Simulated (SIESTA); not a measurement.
Write the native input for SIESTA 5.4.2 that does the following.

| Quantity | Value |
| --- | --- |
| Task | single point |
| Functional | PBE |
| Potentials or basis | PseudoDojo 0.4 standard (PBE files) |
| Basis | DZP (energy shift 0.002 Ry; radii capped at 9.5 bohr) |
| Grid cutoff | 800 Ry |
| Energy shift | 0.002 Ry |
| k mesh | 8 × 8 × 8 |
| Occupations | fermi-dirac, width 0.05 eV |
| Spin | no spin polarisation |

LaAs:

```
CELL_PARAMETERS angstrom
0.00000 3.07550 3.07550
3.07550 0.00000 3.07550
3.07550 3.07550 0.00000
ATOMIC_POSITIONS crystal
La 0.49137 0.49363 0.50858
As 0.00824 0.99519 0.00757
```

The cell isn't the ideal one: atoms moved at random, drawn with an rms of 0.05 Å.

The input as run:

LaAs.fdf

```
SystemName                      LaAs
SystemLabel                     LaAs
NumberOfSpecies                 2
NumberOfAtoms                   2
%block ChemicalSpeciesLabel
  1  57 La
  2  33 As
%endblock ChemicalSpeciesLabel

LatticeConstant                 1.0 Ang
%block LatticeVectors
     0.0000000000     3.0755000000     3.0755000000
     3.0755000000     0.0000000000     3.0755000000
     3.0755000000     3.0755000000     0.0000000000
%endblock LatticeVectors
AtomicCoordinatesFormat         Ang
%block AtomicCoordinatesAndAtomicSpecies
     3.0823245345     3.0753493005     3.0293675000  1
     0.0084883800     0.0486052020     0.0105551160  2
%endblock AtomicCoordinatesAndAtomicSpecies

%block kgrid.MonkhorstPack
    8   0   0  0.0
    0   8   0  0.0
    0   0   8  0.0
%endblock kgrid.MonkhorstPack
XC.Functional                   GGA
XC.Authors                      PBE
PAO.BasisSize                   DZP
PAO.EnergyShift                 0.002 Ry
Mesh.Cutoff                     800 Ry
OccupationFunction              FD
ElectronicTemperature           0.05 eV
MaxSCFIterations                120
SCF.MustConverge                false
SCF.Mixer.Method                Pulay
SCF.Mixer.Weight                0.25
SCF.Mixer.History               8
SCF.DM.Tolerance                5.0e-05
SCF.H.Tolerance                 1.0e-03 eV
WriteForces                     true
Charge.Mulliken                 end
%block PAO.Basis
  La 5
  n=5 0 1
    4.308
  n=6 0 2
    9.500 0.000
  n=5 1 1
    5.098
  n=6 1 1
    9.500
  n=5 2 2
    8.933 0.000
%endblock PAO.Basis
```

Potentials or basis: PseudoDojo 0.4 standard (PBE files), DZP (energy shift 0.002 Ry; radii capped at 9.5 bohr).

Command:

```sh
$ siesta LaAs.fdf > LaAs.out 2>&1
```

Results of the run:

```
Pressure               : 2.9 GPa
Largest force          : 0.318 eV/Å
Band gap on the k mesh : none (metal or under the smearing width)
```

Caveat: semicore shells carry a single zeta, which can move pressures by several GPa and volumes by a few percent; the basis of atomic orbitals isn't converged, which shifts pressures, moduli and gaps.

It took 72 s on 1 thread of Arm Neoverse V1 (shared host), peak memory 0.38 GiB.
